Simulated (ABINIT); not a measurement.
# PbS (Cmcm) in ABINIT: single point with B3LYP

Aim: the single point of PbS with B3LYP.

Program: ABINIT 10.8.3 (patched build). These are calculated values, not measurements. Logs are shortened: lines on timing, memory, paths and dates and some standing lists are left out, and cuts for length are marked. The log counts tension as positive stress, the text compression.

### 1 The crystal as given

The structure is orthorhombic, space group Cmcm (No. 63). The conventional cell has a = 4.160 Å, b = 11.983 Å, c = 4.279 Å, α = 90.00°, β = 90.00°, γ = 90.00°. Pb (site symmetry m2m) is surrounded by 5 S at 2.69 to 2.99 Å. S (site symmetry m2m) is surrounded by 5 Pb at 2.69 to 2.99 Å.

Measurements of this composition are mostly on another form, of space group No. 225.

### 2 Single point, B3LYP

The input, run.abi:

```
pp_dirpath "./"
pseudos "82_Pb_14_3.0_3.1_pbe_n_v1.0.psp8, 16_S_6_1.8_1.9_pbe_n_v1.0.psp8"

acell 6.3420691685 6.3420691685 4.27932094 Angstrom
rprim
     0.3279612126    -0.9446911892     0.0000000000
     0.3279612126     0.9446911892     0.0000000000
     0.0000000000     0.0000000000     1.0000000000
ntypat 2
znucl 82 16
natom 4
typat 1 1 2 2
xred
     0.1305633500     0.8694366500     0.2500000000
     0.8694366500     0.1305633500     0.7500000000
     0.3547970900     0.6452029100     0.2500000000
     0.6452029100     0.3547970900     0.7500000000
chkprim 0
chksymtnons 0
tolsym 1.0e-6

ecut 19.0

kptopt 1
ngkpt 3 3 3
nshiftk 1
shiftk 0.0 0.0 0.0

ixc -402

nband 22
occopt 1

nstep 60
diemac 6.0
toldfe 1.0e-7

iomode 3
prtwf 0
prtden 0
prteig 0
prtebands 0
enunit 2
```

Potentials or basis: SPMS NC PBE v1.0.

On the command line:

```
$ mpirun --bind-to none -np 4 abinit run.abi > log 2>&1
```

run.abo:

```text
.Version 10.8.3 of ABINIT
 Symmetries : space group Cm c m (# 63); Bravais oC (1-face-center ortho.)
================================================================================
 Values of the parameters that define the memory need of the present run
     intxc =       0    ionmov =       0      iscf =       7    lmnmax =       6
     lnmax =       6     mgfft =      48  mpssoang =       3    mqgrid =    3001
     natom =       4  nloc_mem =       1    nspden =       1   nspinor =       1
    nsppol =       1      nsym =       8    n1xccc =    2501    ntypat =       2
    occopt =       1   xclevel =       2
       mpw =        2854          nfft =       73728          nkpt =           8
================================================================================
================================================================================

--------------------------------------------------------------------------------
------------- Echo of variables that govern the present computation ------------
--------------------------------------------------------------------------------
 -outvars: echo values of preprocessed input variables --------
            acell      1.1984773800E+01  1.1984773800E+01  8.0867445815E+00 Bohr
              amu      2.07200000E+02  3.20660000E+01
          chkprim           0
      chksymtnons           0
           diemac      6.00000000E+00
             ecut      1.90000000E+01 Hartree
           enunit           2
              ixc        -402
         kptrlatt        3    0    0      0    3    0      0    0    3
          kptrlen      2.35832457E+01
            natom           4
            nband          22
          nbandhf          20
            ngfft          48      48      32
             nkpt           8
           nkpthf          27
            nstep          60
             nsym           8
           ntypat           2
           prtden           0
        prtebands           0
           prteig           0
            prtwf           0
            rprim      3.2796121260E-01 -9.4469118920E-01  0.0000000000E+00
                       3.2796121260E-01  9.4469118920E-01  0.0000000000E+00
                       0.0000000000E+00  0.0000000000E+00  1.0000000000E+00
          spgroup          63
           toldfe      1.00000000E-07 Hartree
           tolsym      1.00000000E-06
            typat      1  1  2  2
          usefock           1
           xangst      2.0799526949E+00  4.4268092858E+00  1.0698302350E+00
                       2.0799526949E+00 -4.4268092858E+00  3.2094907050E+00
                       2.0799526949E+00  1.7399074789E+00  1.0698302350E+00
                       2.0799526949E+00 -1.7399074789E+00  3.2094907050E+00
            xcart      3.9305409482E+00  8.3654571617E+00  2.0216861454E+00
                       3.9305409482E+00 -8.3654571617E+00  6.0650584361E+00
                       3.9305409482E+00  3.2879486195E+00  2.0216861454E+00
                       3.9305409482E+00 -3.2879486195E+00  6.0650584361E+00
             xred      1.3056335000E-01  8.6943665000E-01  2.5000000000E-01
                       8.6943665000E-01  1.3056335000E-01  7.5000000000E-01
                       3.5479709000E-01  6.4520291000E-01  2.5000000000E-01
                       6.4520291000E-01  3.5479709000E-01  7.5000000000E-01
            znucl       82.00000   16.00000

================================================================================

 chkinp: Checking input parameters for consistency.

================================================================================
== DATASET  1 ==================================================================

--- !DatasetInfo
iteration_state: {dtset: 1, }
dimensions: {natom: 4, nkpt: 8, mband: 22, nsppol: 1, nspinor: 1, nspden: 1, mpw: 2854, }
cutoff_energies: {ecut:  19.0, pawecutdg:  -1.0, }
electrons: {nelect:   4.00000000E+01, charge:   0.00000000E+00, occopt:   1.00000000E+00, tsmear:   1.00000000E-02, }
meta: {optdriver: 0, ionmov: 0, optcell: 0, iscf: 7, paral_kgb: 0, }
...

 Real(R)+Recip(G) space primitive vectors, cartesian coordinates (Bohr,Bohr^-1):
 R(1)=  3.9305409-11.3219102  0.0000000  G(1)=  0.1272090 -0.0441622  0.0000000
 R(2)=  3.9305409 11.3219102  0.0000000  G(2)=  0.1272090  0.0441622  0.0000000
 R(3)=  0.0000000  0.0000000  8.0867446  G(3)=  0.0000000  0.0000000  0.1236592
 Unit cell volume ucvol=  7.1974019E+02 bohr^3
 Angles (23,13,12)=  9.00000000E+01  9.00000000E+01  1.41709848E+02 degrees

 getcut: wavevector=  0.0000  0.0000  0.0000  ngfft=  48  48  32
         ecut(hartree)=     19.000   => boxcut(ratio)=   2.01667

--- Pseudopotential description ------------------------------------------------
[... 66 lines left out ...]
- [  0.00000000E+00,   0.00000000E+00,  -1.27740148E-03, ]
pressure_GPa:   3.8091E+01
xred      :
- [  1.3056E-01,   8.6944E-01,   2.5000E-01, Pb]
- [  8.6944E-01,   1.3056E-01,   7.5000E-01, Pb]
- [  3.5480E-01,   6.4520E-01,   2.5000E-01,  S]
- [  6.4520E-01,   3.5480E-01,   7.5000E-01,  S]
cartesian_forces: # hartree/bohr
- [ -6.99078946E-21,  -1.32654331E-03,  -7.31624046E-31, ]
- [  6.99078946E-21,   1.32654331E-03,   4.38974428E-31, ]
- [ -2.49834145E-20,  -1.45613230E-03,   4.87749364E-32, ]
- [  2.49834145E-20,   1.45613230E-03,   2.43874682E-31, ]
force_length_stats: {min:   1.32654331E-03, max:   1.45613230E-03, mean:   1.39133781E-03, }
...

 Integrated electronic density in atomic spheres:
 ------------------------------------------------
 Atom  Sphere_radius  Integrated_density
    1        2.00000          9.66190130
    2        2.00000          9.66190130
    3        2.00000          3.87480950
    4        2.00000          3.87480950
================================================================================

 ----iterations are completed or convergence reached----

 Mean square residual over all n,k,spin=   45.196E-09; max=  32.361E-07
 reduced coordinates (array xred) for    4 atoms
       0.130563350000      0.869436650000      0.250000000000
       0.869436650000      0.130563350000      0.750000000000
       0.354797090000      0.645202910000      0.250000000000
       0.645202910000      0.354797090000      0.750000000000
 rms dE/dt=  1.2876E-02; max dE/dt=  1.6486E-02; dE/dt below (all hartree)
    1      -0.015019004306      0.015019004306      0.000000000000
    2       0.015019004306     -0.015019004306     -0.000000000000
    3      -0.016486199154      0.016486199154      0.000000000000
    4       0.016486199154     -0.016486199154     -0.000000000000

 cartesian coordinates (angstrom) at end:
    1      2.07995269489433     4.42680928575885     1.06983023500000
    2      2.07995269489433    -4.42680928575885     3.20949070500000
    3      2.07995269489433     1.73990747887955     1.06983023500000
    4      2.07995269489433    -1.73990747887955     3.20949070500000

 cartesian forces (hartree/bohr) at end:
    1     -0.00000000000000    -0.00132654331494    -0.00000000000000
    2      0.00000000000000     0.00132654331494     0.00000000000000
    3     -0.00000000000000    -0.00145613229956     0.00000000000000
    4      0.00000000000000     0.00145613229956     0.00000000000000
 frms,max,avg= 8.0415986E-04 1.4561323E-03   0.000E+00  0.000E+00  0.000E+00 h/b

 cartesian forces (eV/Angstrom) at end:
    1     -0.00000000000000    -0.06821359989754    -0.00000000000000
    2      0.00000000000000     0.06821359989754     0.00000000000000
    3     -0.00000000000000    -0.07487733341299     0.00000000000000
    4      0.00000000000000     0.07487733341299     0.00000000000000
 frms,max,avg= 4.1351562E-02 7.4877333E-02   0.000E+00  0.000E+00  0.000E+00 e/A
 length scales= 11.984773800029 11.984773800029  8.086744581462 bohr
              =  6.342069168500  6.342069168500  4.279320940000 angstroms
 Fermi (or HOMO) energy (hartree) =   0.13265   Average Vxc (hartree)=  -0.29384
 Eigenvalues (hartree) for nkpt=   8  k points:
 kpt#   1, nband= 22, wtk=  0.03704, kpt=  0.0000  0.0000  0.0000 (reduced coord)
  -0.48018   -0.47342   -0.47269   -0.47183   -0.47083   -0.47065   -0.47031   -0.47017
  -0.46949   -0.46779   -0.38127   -0.30854   -0.13396   -0.09554   -0.02819    0.01987
   0.04091    0.06928    0.07658    0.11708    0.35503    0.35693
 prteigrs : prtvol=0 or 1, do not print more k-points.

 Fermi (or HOMO) energy (eV) =   3.60967   Average Vxc (eV)=  -7.99593
 Eigenvalues (   eV  ) for nkpt=   8  k points:
 kpt#   1, nband= 22, wtk=  0.03704, kpt=  0.0000  0.0000  0.0000 (reduced coord)
 -13.06637  -12.88229  -12.86259  -12.83913  -12.81191  -12.80711  -12.79784  -12.79401
 -12.77539  -12.72911  -10.37491   -8.39570   -3.64517   -2.59974   -0.76710    0.54059
   1.11316    1.88530    2.08393    3.18604    9.66085    9.71250
 prteigrs : prtvol=0 or 1, do not print more k-points.

--- !EnergyTerms
iteration_state     : {dtset: 1, }
comment             : Components of total free energy in Hartree
kinetic             :  5.83708509502602E+01
hartree             :  2.38827572548901E+01
xc                  : -3.41944323993331E+01
Ewald energy        : -1.09485257053139E+02
psp_core            :  6.16094704256320E+00
local_psp           : -7.81962198623508E+01
non_local_psp+x     : -1.38539774228644E+01
total_energy        : -1.47315331489974E+02
...

--- !EnergyTermsDC
iteration_state     : {dtset: 1, }
comment             : '"Double-counting" decomposition of free energy'
band_energy         : -1.06144583600616E+01
Ewald energy        : -1.09485257053139E+02
psp_core            :  6.16094704256320E+00
xc_dc               : -3.33765657221310E+01
total_energy_dc     : -1.47315334092769E+02
...

 Cartesian components of stress tensor (hartree/bohr^3)
  sigma(1 1)= -1.27662442E-03  sigma(3 2)=  0.00000000E+00
  sigma(2 2)= -1.33006081E-03  sigma(3 1)=  0.00000000E+00
  sigma(3 3)= -1.27740148E-03  sigma(2 1)=  0.00000000E+00

-Cartesian components of stress tensor (GPa)         [Pressure=  3.8091E+01 GPa]
- sigma(1 1)= -3.75595871E+01  sigma(3 2)=  0.00000000E+00
- sigma(2 2)= -3.91317401E+01  sigma(3 1)=  0.00000000E+00
- sigma(3 3)= -3.75824491E+01  sigma(2 1)=  0.00000000E+00

== END DATASET(S) ==============================================================
================================================================================

 -outvars: echo values of variables after computation  --------
            acell      1.1984773800E+01  1.1984773800E+01  8.0867445815E+00 Bohr
           etotal     -1.4731533149E+02
            fcart     -6.9907894615E-21 -1.3265433149E-03 -7.3162404594E-31
                       6.9907894615E-21  1.3265433149E-03  4.3897442756E-31
                      -2.4983414536E-20 -1.4561322996E-03  4.8774936396E-32
                       2.4983414536E-20  1.4561322996E-03  2.4387468198E-31
            rprim      3.2796121260E-01 -9.4469118920E-01  0.0000000000E+00
                       3.2796121260E-01  9.4469118920E-01  0.0000000000E+00
                       0.0000000000E+00  0.0000000000E+00  1.0000000000E+00
           strten     -1.2766244185E-03 -1.3300608116E-03 -1.2774014811E-03
                       0.0000000000E+00  0.0000000000E+00  0.0000000000E+00
           xangst      2.0799526949E+00  4.4268092858E+00  1.0698302350E+00
                       2.0799526949E+00 -4.4268092858E+00  3.2094907050E+00
                       2.0799526949E+00  1.7399074789E+00  1.0698302350E+00
                       2.0799526949E+00 -1.7399074789E+00  3.2094907050E+00
             xred      1.3056335000E-01  8.6943665000E-01  2.5000000000E-01
                       8.6943665000E-01  1.3056335000E-01  7.5000000000E-01
                       3.5479709000E-01  6.4520291000E-01  2.5000000000E-01
                       6.4520291000E-01  3.5479709000E-01  7.5000000000E-01
 Calculation completed.
```

Wall time 28 min (4 MPI ranks of Arm Neoverse V1, shared host); peak memory 0.48 GiB.

Results:

```
Free energy                                           : -4008.6544 eV
Pressure                                              : 38.1 GPa
Largest force                                         : 0.075 eV/Å
Band gap on the k mesh                                : 2.78 eV, indirect (least direct gap 2.80 eV)
Valence electrons inside the program's atomic spheres : Pb 9.66; S 3.87
```

Forces on the atoms (eV/Å):
```
Pb   0.000 -0.068  0.000
Pb   0.000  0.068  0.000
S    0.000 -0.075  0.000
S    0.000  0.075  0.000
```

Caveat: the k mesh is coarse (spacing up to 0.53 Å⁻¹), so the values aren't converged, least of all with exact exchange; exact exchange is summed on a coarse mesh, which widens gaps by tenths of an eV; the pressure on the cell as given is tens of GPa; the potentials were made for another functional, which shifts forces and pressure; spin-orbit coupling is left out, which as a rule narrows the gap of such compounds by several tenths of an eV; an odd mesh through Γ misses points on the zone boundary, where band edges often lie.
